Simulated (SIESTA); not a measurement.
Runs of SIESTA 5.4.2 on SiO2. It takes space group P6_222 (No. 180, hexagonal). Conventional cell: a = 5.061 Å, b = 5.061 Å, c = 5.541 Å, α = 90.00°, β = 90.00°, γ = 120.00°. Around Si (site symmetry 222) lie 4 O at 1.61 Å. O (site symmetry 2) is surrounded by 2 Si at 1.61 Å. The cell comes from a database or a generator and needn't be the stable form of this composition.

```csv
task,level,potentials or basis,k mesh,gap on the mesh (eV),pressure (GPa),V0 of scaled cells (Å³/atom),B0 (GPa),largest force (eV/Å)
equation of state,LDA,"PseudoDojo 0.4 standard (LDA files), DZP (energy shift 0.003 Ry)",4 × 4 × 4,-,-,13.63,176,-
equation of state,PBEsol,"PseudoDojo 0.4 standard (PBEsol files), DZP (energy shift 0.003 Ry)",4 × 4 × 4,-,-,(c),(b),-
band structure,PBEsol,"PseudoDojo 0.4 standard (PBEsol files), DZP (energy shift 0.003 Ry)",6 × 6 × 5,5.78,4.5,-,-,0.50
band structure,LDA,"PseudoDojo 0.4 standard (LDA files), DZP (energy shift 0.003 Ry)",6 × 6 × 5,5.69,(a),-,-,0.27
```

Alike in all rows: no spin polarisation; cell as given; smearing fermi-dirac 0.05 eV; grid cutoff 800 Ry; energy shift 0.003 Ry.

Problem. Estimate the missing entries.

Solution. (a) -0.4; (b) 166; (c) 14.01.

Caveats: the basis of atomic orbitals isn't converged, which shifts pressures, moduli and gaps; the cell was scaled at fixed shape and fractional positions, which overstates the stiffness of a crystal with free parameters, most of all of layers and chains (some runs).

A k mesh can miss the band edges.

Not every run made on this cell is shown here.

Wall times with 9 atoms in the input: LDA band structure, 5.1 min; PBEsol band structure, 5.5 min; PBEsol equation of state, 10 min; LDA equation of state, 11 min. They ran on one thread of various Arm Neoverse and Intel Xeon processors. This isn't a like-for-like benchmark. The hosts were shared with other jobs.
